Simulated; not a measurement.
## Ba₃W₂O₉: field gradients at two levels of theory

Cell: a structure deposited in the COD, its atoms then relaxed with PBE in this cell.

Space group R-3c:H (No. 167); a = 10.1300, c = 13.9600 Å, γ = 120.00°.

```csv
site,Wyckoff,site symmetry,x,y,z
Ba,18e,.2,0.3382,0.3333,0.5833
W,12c,3.,0.0000,0.0000,0.6446
O11,36f,1,0.5048,0.3346,0.4221
O23,18e,.2,0.1467,0.0000,0.2500
```

One atom of each set is listed; the run and its k-mesh use a cell of 28 atoms with edges of 7.47, 7.47, 7.47 Å.

First run. The numbers come from a DFT calculation (PBE, plane waves and PAW, scalar-relativistic, 420 eV cutoff, Γ-centred 3×3×3 k-points, Fermi–Dirac smearing 0.02 eV).

```tsv
site	V_zz (10²¹ V/m²)	η
Ba	2.14	0.77
W	20.9	0.00
O11	-2.24	0.13
O23	-4.15	0.36
```

Second run. The same atoms and settings, except that spin–orbit coupling is included (fully relativistic PAW files).

Q: What does the second run give?

A: 

| site | V_zz | η | change of V_zz |
| --- | --- | --- | --- |
| Ba | 2.14 | 0.78 | 0.00 |
| W | 21.3 | 0.00 | +0.33 |
| O11 | -2.21 | 0.12 | +0.03 |
| O23 | -4.19 | 0.36 | -0.04 |

The largest change of V_zz is on W, from 20.9 to 21.3. In per cent, |V_zz| changes by 0 on Ba, +2 on W, -1 to +1 on O (all sites that start above 0.5).

The database positions were far from equilibrium, so the relaxed structure may not be the compound's real one.

Cost: of two timed runs behind this (inputs of 28 atoms), the shorter took 3.9 min of wall time and the longer 11 min, on one thread of Arm Neoverse V1. Launch command: `dft run input.yaml --threads 1 --pin off --max-ram 3072MiB --backend cpu --events-out ev --progress --plain --runs-dir out`. The hosts were shared, so the times are rough. The program was a development build.
